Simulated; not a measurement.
# TiOs (Pm-3m): notebook

Runs on TiOs. Level: PBEsol. Tasks: single point.

Program: an electronic-structure code. These are calculated values, not measurements. Logs are shortened: lines on timing, memory, paths and dates and some standing lists are left out, and cuts for length are marked.

### Step 1. Starting point

Symmetry: Pm-3m, No. 221, cubic system. The conventional cell has a = 3.080 Å, b = 3.080 Å, c = 3.080 Å, α = 90.00°, β = 90.00°, γ = 90.00°. Os (site symmetry m-3m) has 8 Ti at 2.67 Å as nearest neighbours. Ti (site symmetry m-3m) is surrounded by 8 Os at 2.67 Å.

### Step 2. Single point, PBEsol, 13.73 Å³/atom (volume scaled by 0.94)

Input file input.yaml:

```yaml
crystal:
  lattice:
    - [3.0171252148, 0.0, 0.0]
    - [0.0, 3.0171252148, 0.0]
    - [0.0, 0.0, 3.0171252148]
  atoms:
    - { symbol: Os, position: [0.0, 0.0, 0.0] }
    - { symbol: Ti, position: [0.5, 0.5, 0.5] }
kpoints:
  mp_grid: { grid: [9, 9, 9] }
scf:
  occupations: { method: fermi_dirac, width: 0.05 }
hamiltonian:
  xc: pbesol
  pseudopotentials: { kind: all_electron, lapw: { basis_error: 0.0005 } }
output:
  forces: true
  stress: true
  eigenvalues: true
```

Potentials or basis: all-electron LAPW, scalar-relativistic.

On the command line:

```console
dft run input.yaml --threads 1 --pin off --max-ram 3072MiB --backend cpu --events-out ev --progress --plain --runs-dir out
```

Log:

```text
Warning: RAYON_NUM_THREADS=1 ignored (pool sized by the plan → 1); use --threads N
LAPW: plane waves up to 9.026 Å⁻¹, error target 5.0e-4 eV per atom; small_component_spin mean_spin; Ti in spheres of 1.262 Å, 18 of its electrons in bands, Dirac shells []; Os in spheres of 1.351 Å, 46 of its electrons in bands, Dirac shells [] (how accurate: hamiltonian.pseudopotentials.lapw.basis_error, Limitations)
Engine: dft, x86_64-unknown-linux-gnu
Pseudopotentials: kind: all_electron
Pseudopotential: Os, LAPW, valence charge 46, lapw/all_electron/scalar/gaussian/Os, Koelling and Harmon's equation, gaussian nucleus
Pseudopotential: Ti, LAPW, valence charge 18, lapw/all_electron/scalar/gaussian/Ti, Koelling and Harmon's equation, gaussian nucleus
Functional definition: PBEsol
  exchange = pbesol_x
  correlation = pbesol_c
Crystal: 2 atoms, lattice volume = 27.465 Å³
Basis set: ecut = 310.37156963149096 eV, 341 PW (Γ), exchange–correlation at level 2
Bands: 39, of which v1, the nominal top of the filled ones, is band 32 counted from 1 (31 counted from 0)
Symmetry: 48 space group operations
Space group: Pm-3m (ITA 221), of the structure as read, at distance tolerance 3.0e-5 Å
k-points: 35 of 729
Non-local potential: Os, projectors of the file, none
Non-local potential: Ti, projectors of the file, none
Initial density: superposition of atomic densities (chi_scale 0.1, normalization cell, long waves kept (reshape's long-wave potential 0.00 eV rms))
Initial wavefunctions: plane waves of lowest kinetic energy (no species holds an atomic orbital)
Functional: x = pbesol(κ = 0.804, μ = 0.12345679012345678), c = pbesol(β = 0.046)
iter 1 solved again at ethr=4.41e-4 eV; its pass at ethr=1.00e-1 eV (dr2=2.82e-1 eV) is discarded
SCF iter   1: F=—  HF=-492501.849148 eV  |F-HF|=—  |Δ(HF+E_count)|=         —  Δρ=3.70e-2  dr2=2.82e-1  ethr=4.41e-4  ⟨swp⟩=2.7  Hψ=8298  notcnv=0
preconditioner: auto → Kerker (q_TF=auto, 3.141 Å⁻¹)  [metal: Δε(μ)=0.103 eV  Ē_g=8.002 eV  σ=0.050 eV  W_gap=0.44  n_scr=18 (ndim 8)  ℏωp=24.5 eV  f_vac=0.000  D(μ)=0.57/eV (n_scr^D=0)]
SCF iter   2: F=—  HF=-492501.414829 eV  |F-HF|=—  |Δ(HF+E_count)|=   4.34e-1  Δρ=1.74e-2  dr2=7.70e-2  ethr=4.41e-4  ⟨swp⟩=2.2  Hψ=4281  notcnv=0
SCF iter   3: F=—  HF=-492501.415564 eV  |F-HF|=—  |Δ(HF+E_count)|=   7.35e-4  Δρ=2.02e-2  dr2=1.72e-1  ethr=1.20e-4  ⟨swp⟩=2.0  Hψ=4132  notcnv=0
SCF iter   4: F=—  HF=-492501.373489 eV  |F-HF|=—  |Δ(HF+E_count)|=   4.21e-2  Δρ=8.86e-3  dr2=2.07e-2  ethr=1.20e-4  ⟨swp⟩=2.0  Hψ=3799  notcnv=0
SCF iter   5: F=—  HF=-492501.371776 eV  |F-HF|=—  |Δ(HF+E_count)|=         —  Δρ=3.93e-3  dr2=4.70e-3  ethr=3.24e-5  ⟨swp⟩=2.0  Hψ=4007  notcnv=0
the basis was enlarged: its passes take 902.2 KiB over the memory plan, 1 of 1 planned eigensolver slots
SCF iter   6: F=—  HF=-492501.371819 eV  |F-HF|=—  |Δ(HF+E_count)|=   4.24e-5  Δρ=1.43e-3  dr2=5.36e-4  ethr=7.34e-6  ⟨swp⟩=2.0  Hψ=4030  notcnv=0
SCF iter   7: F=—  HF=-492501.371883 eV  |F-HF|=—  |Δ(HF+E_count)|=   6.41e-5  Δρ=4.91e-4  dr2=9.76e-5  ethr=8.37e-7  ⟨swp⟩=2.0  Hψ=4030  notcnv=0
iter 8 solved again at ethr=1.98e-9 eV; its pass at ethr=1.53e-7 eV (dr2=1.27e-6 eV) is discarded
SCF iter   8: F=—  HF=-492501.371863 eV  |F-HF|=—  |Δ(HF+E_count)|=   1.96e-5  Δρ=8.92e-5  dr2=1.27e-6  ethr=1.98e-9  ⟨swp⟩=2.0  Hψ=6800  notcnv=0
SCF iter   9: F=—  HF=-492501.371863 eV  |F-HF|=—  |Δ(HF+E_count)|=   5.78e-8  Δρ=2.71e-5  dr2=2.69e-7  ethr=1.98e-9  ⟨swp⟩=2.0  Hψ=4030  notcnv=0
SCF iter  10: F=-492501.371863 eV  HF=-492501.371863 eV  |F-HF|=2.32e-8  |Δ(HF+E_count)|=   3.78e-8  Δρ=6.60e-6  dr2=1.75e-8  ethr=4.21e-10  ⟨swp⟩=2.0  Hψ=4030  notcnv=0
SCF 1 converged in 10 iterations: F = -492501.371863 eV  dr2 = 1.75e-8
SCF converged after 10 iterations
Free energy (F): -492501.371863 eV
Harris-Foulkes:  -492501.371863 eV  (|F-HF|=2.32e-8)
Internal energy: -492501.367238 eV  (E = F + TS)
E sigma→0 (E₀):  -492501.369551 eV
Entropy (-TS):   -0.004625 eV (-2.313 meV/atom)
Fermi energy:    25.381604 eV
--- Per-component energies (eV) ---
  E_band       = -7906.762516
  E_kinetic    = 552550.677454
  E_xc         = -10248.818521
  E_electrostatic = -1034803.226171  (all electrons and nuclei)
  E_smearing   = -0.004625  (= −TS)
  E_closure    = -0.000000  (closes the sum)
  E_atoms      = -492480.820586  (free atoms, spherical and without spin; not in F)
  Σ components = -492501.371863   (vs F -492501.371863, Δ=0.00e0)
  Basis errors (estimates in eV, not in F): energy 1.0e-4 per atom: plane waves 8.3e-5 (4.3e-5 summed), levels above the bands 3.3e-84, relativity 1.1e-8, radial functions 1.8e-5, core shells 9.7e-8; eigenvalues (radial functions only) 1.1e-6; not estimated: angular momenta, meshes, grids; target (lapw.basis_error) 5.0e-4; muffin-tin radii Ti 1.262 Å, Os 1.351 Å
--- Forces (eV/Å), atoms counted from 1 ---
  atom   1  Os    -0.00000000    -0.00000000    -0.00000000
  atom   2  Ti    -0.00000000     0.00000000     0.00000000
  max |Σ_I F_I| component: 1.71e-29 eV/Å
--- Stress (GPa, compression-positive) ---
       12.911091      -0.000000       0.000000
       -0.000000      12.911091       0.000000
        0.000000       0.000000      12.911091
  P = ⅓ Tr σ = 12.9111 GPa (129.111 kbar)
--- Band table (eV; the first three rows and the last of 35) ---
  k-point 0: bands = ["-439.6081", "-439.6081", "-439.6081", "-412.5118", "-412.5118", "-412.5118", "-241.4209", "-241.4209", "-241.3499", "-241.3499", "-241.3499", "-60.5755", "-31.1850", "-21.1706", "-21.1706", "-21.1706", "-21.1317", "-21.1317", "-21.1317", "-21.0814", "-19.9496", "-19.9496", "-19.9496", "-7.4347", "-7.4347", "-7.4347", "16.5540", "19.6195", "19.6195", "23.9571", "23.9571", "23.9571", "27.3790", "27.3790", "29.4221", "29.4221", "29.4221", "34.7759", "34.7759"]
  k-point 1: bands = ["-439.6081", "-439.6081", "-439.6081", "-412.5118", "-412.5118", "-412.5118", "-241.4209", "-241.4209", "-241.3499", "-241.3499", "-241.3499", "-60.5745", "-31.1827", "-21.1710", "-21.1705", "-21.1705", "-21.1318", "-21.1316", "-21.1316", "-21.0815", "-19.9698", "-19.9468", "-19.9468", "-7.4740", "-7.4356", "-7.4356", "16.8413", "19.7559", "19.8482", "23.9046", "23.9046", "24.0645", "27.0714", "27.4862", "28.8037", "28.8037", "29.2398", "33.8672", "35.7131"]
  k-point 2: bands = ["-439.6081", "-439.6081", "-439.6081", "-412.5118", "-412.5118", "-412.5118", "-241.4209", "-241.4209", "-241.3499", "-241.3499", "-241.3499", "-60.5722", "-31.1768", "-21.1721", "-21.1702", "-21.1702", "-21.1319", "-21.1313", "-21.1313", "-21.0816", "-20.0204", "-19.9396", "-19.9396", "-7.5724", "-7.4377", "-7.4377", "17.6332", "20.1484", "20.4648", "23.7883", "23.7883", "24.3715", "26.2666", "27.6683", "27.6683", "27.7500", "28.7472", "31.9799", "37.7747"]
  k-point 34: bands = ["-439.6081", "-439.6081", "-439.6081", "-412.5118", "-412.5118", "-412.5118", "-241.4209", "-241.4209", "-241.3499", "-241.3499", "-241.3499", "-60.5532", "-31.1020", "-21.1737", "-21.1737", "-21.1737", "-21.1300", "-21.1300", "-21.1300", "-21.0819", "-20.0970", "-20.0956", "-20.0956", "-7.6892", "-7.6892", "-7.6835", "21.3538", "21.5236", "21.5236", "23.5406", "23.6364", "23.6364", "26.9366", "26.9366", "28.6015", "28.6015", "32.8771", "35.1296", "35.6122"]
```

Wall time 12 s (1 thread of AMD EPYC 7R13 (Zen 3), shared host); peak memory 0.39 GiB.

Results:

```
Free energy            : -492501.3719 eV
Pressure               : 12.9 GPa
Band gap on the k mesh : none (metal or under the smearing width)
```

### Step 3. Single point, PBEsol, 14.02 Å³/atom (volume scaled by 0.96)

Edit input.yaml of step 2 so:

```diff
@@ -2,5 +2,5 @@
   lattice:
-    - [3.0171252148, 0.0, 0.0]
-    - [0.0, 3.0171252148, 0.0]
-    - [0.0, 0.0, 3.0171252148]
+    - [3.0383732756, 0.0, 0.0]
+    - [0.0, 3.0383732756, 0.0]
+    - [0.0, 0.0, 3.0383732756]
   atoms:
```

Potentials or basis: all-electron LAPW, scalar-relativistic.

On the command line:

```console
dft run input.yaml --threads 1 --pin off --max-ram 3072MiB --backend cpu --events-out ev --progress --plain --runs-dir out
```

Wall time 16 s (1 thread of AMD EPYC 7R13 (Zen 3), shared host); peak memory 0.39 GiB.

It converged, with:

```yaml
Free_energy: -492501.4070 eV
Pressure: 6.5 GPa
Band_gap_on_the_k_mesh: none (metal or under the smearing width)
```

### Step 4. Single point, PBEsol, 14.32 Å³/atom (volume scaled by 0.98)

Edit input.yaml of step 3 so:

```diff
@@ -2,5 +2,5 @@
   lattice:
-    - [3.0383732756, 0.0, 0.0]
-    - [0.0, 3.0383732756, 0.0]
-    - [0.0, 0.0, 3.0383732756]
+    - [3.0593282362, 0.0, 0.0]
+    - [0.0, 3.0593282362, 0.0]
+    - [0.0, 0.0, 3.0593282362]
   atoms:
```

On the command line:

```console
dft run input.yaml --threads 1 --pin off --max-ram 3072MiB --backend cpu --events-out ev --progress --plain --runs-dir out
```

Wall time 12 s (1 thread of AMD EPYC 7R13 (Zen 3), shared host); peak memory 0.39 GiB.

Results (log left out):

- Free energy: -492501.4198 eV
- Pressure: 0.7 GPa
- Band gap on the k mesh: none (metal or under the smearing width)

### Step 5. Single point, PBEsol, 14.61 Å³/atom

Edit input.yaml of step 4 so:

```diff
@@ -2,5 +2,5 @@
   lattice:
-    - [3.0593282362, 0.0, 0.0]
-    - [0.0, 3.0593282362, 0.0]
-    - [0.0, 0.0, 3.0593282362]
+    - [3.08, 0.0, 0.0]
+    - [0.0, 3.08, 0.0]
+    - [0.0, 0.0, 3.08]
   atoms:
```

On the command line:

```console
dft run input.yaml --threads 1 --pin off --max-ram 3072MiB --backend cpu --events-out ev --progress --plain --runs-dir out
```

Wall time 12 s (1 thread of AMD EPYC 7R13 (Zen 3), shared host); peak memory 0.37 GiB.

Results (log left out):

```yaml
Free_energy: -492501.4128 eV
Pressure: -4.5 GPa
Band_gap_on_the_k_mesh: none (metal or under the smearing width)
```

### Step 6. Single point, PBEsol, 14.90 Å³/atom (volume scaled by 1.02)

Edit input.yaml of step 5 so:

```diff
@@ -2,5 +2,5 @@
   lattice:
-    - [3.08, 0.0, 0.0]
-    - [0.0, 3.08, 0.0]
-    - [0.0, 0.0, 3.08]
+    - [3.1003979454, 0.0, 0.0]
+    - [0.0, 3.1003979454, 0.0]
+    - [0.0, 0.0, 3.1003979454]
   atoms:
```

Potentials or basis: all-electron LAPW, scalar-relativistic.

On the command line:

```console
dft run input.yaml --threads 1 --pin off --max-ram 3072MiB --backend cpu --events-out ev --progress --plain --runs-dir out
```

It took 16 s on 1 thread of AMD EPYC 7R13 (Zen 3), shared host; peak memory 0.35 GiB.

It converged, with:

```yaml
Free_energy: -492501.3880 eV
Pressure: -9.1 GPa
Band_gap_on_the_k_mesh: none (metal or under the smearing width)
```

### Step 7. Single point, PBEsol, 15.19 Å³/atom (volume scaled by 1.04)

Edit input.yaml of step 6 so:

```diff
@@ -2,5 +2,5 @@
   lattice:
-    - [3.1003979454, 0.0, 0.0]
-    - [0.0, 3.1003979454, 0.0]
-    - [0.0, 0.0, 3.1003979454]
+    - [3.1205309638, 0.0, 0.0]
+    - [0.0, 3.1205309638, 0.0]
+    - [0.0, 0.0, 3.1205309638]
   atoms:
```

On the command line:

```console
dft run input.yaml --threads 1 --pin off --max-ram 3072MiB --backend cpu --events-out ev --progress --plain --runs-dir out
```

It took 14 s on 1 thread of AMD EPYC 7R13 (Zen 3), shared host; peak memory 0.37 GiB.

It converged, with:

- Free energy: -492501.3471 eV
- Pressure: -13.3 GPa
- Band gap on the k mesh: none (metal or under the smearing width)

### Step 8. Single point, PBEsol, 15.49 Å³/atom (volume scaled by 1.06)

Edit input.yaml of step 7 so:

```diff
@@ -2,5 +2,5 @@
   lattice:
-    - [3.1205309638, 0.0, 0.0]
-    - [0.0, 3.1205309638, 0.0]
-    - [0.0, 0.0, 3.1205309638]
+    - [3.1404074931, 0.0, 0.0]
+    - [0.0, 3.1404074931, 0.0]
+    - [0.0, 0.0, 3.1404074931]
   atoms:
```

On the command line:

```console
dft run input.yaml --threads 1 --pin off --max-ram 3072MiB --backend cpu --events-out ev --progress --plain --runs-dir out
```

It took 11 s on 1 thread of AMD EPYC 7R13 (Zen 3), shared host; peak memory 0.38 GiB.

Results (log left out):

| Property | Result |
| --- | --- |
| Free energy | -492501.2918 eV |
| Pressure | -17.0 GPa |
| Band gap on the k mesh | none (metal or under the smearing width) |
